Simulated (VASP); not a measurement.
A run of VASP 6.6.1:

The input INCAR:

```
SYSTEM = TaF3
  PREC = Accurate
  ENCUT = 600
  EDIFF = 1E-6
  ISMEAR = -1
  SIGMA = 0.05
  LREAL = .FALSE.
  LASPH = .TRUE.
  NELM = 80
  ALGO = Normal
  ISIF = 3
  LWAVE = .FALSE.
  LCHARG = .FALSE.
  GGA = RP
  IBRION = 2
  NSW = 60
  EDIFFG = -0.01
```

The input KPOINTS:

```
regular mesh
0
G
  5 5 5
  0 0 0
```

Contents of POSCAR:

```
TaF3
1.0
    3.9012000000      0.0000000000      0.0000000000
    0.0000000000      3.9012000000      0.0000000000
    0.0000000000      0.0000000000      3.9012000000
Ta F
1 3
Direct
    0.0000000000      0.0000000000      0.0000000000
    0.0000000000      0.0000000000      0.5000000000
    0.0000000000      0.5000000000      0.0000000000
    0.5000000000      0.0000000000      0.0000000000
```

Potentials or basis: VASP PAW PBE potentials, release 64 (Ta_pv, F).

Launch:

```console
$ cat potpaw_PBE.64/Ta_pv/POTCAR potpaw_PBE.64/F/POTCAR > POTCAR
$ mpirun -np 1 vasp_std > vasp.out
```

Hardware: 1 thread of AMD EPYC 9R45 96-Core Processor (Zen 5), with other jobs on the host.

Problem. Estimate the wall time of this run.

Solution. It took 25 s on 1 thread of AMD EPYC 9R45 96-Core Processor (Zen 5), with other jobs on the host, peak memory 0.16 GiB. Counts: scf iterations 40, k points 10, ion steps 4.
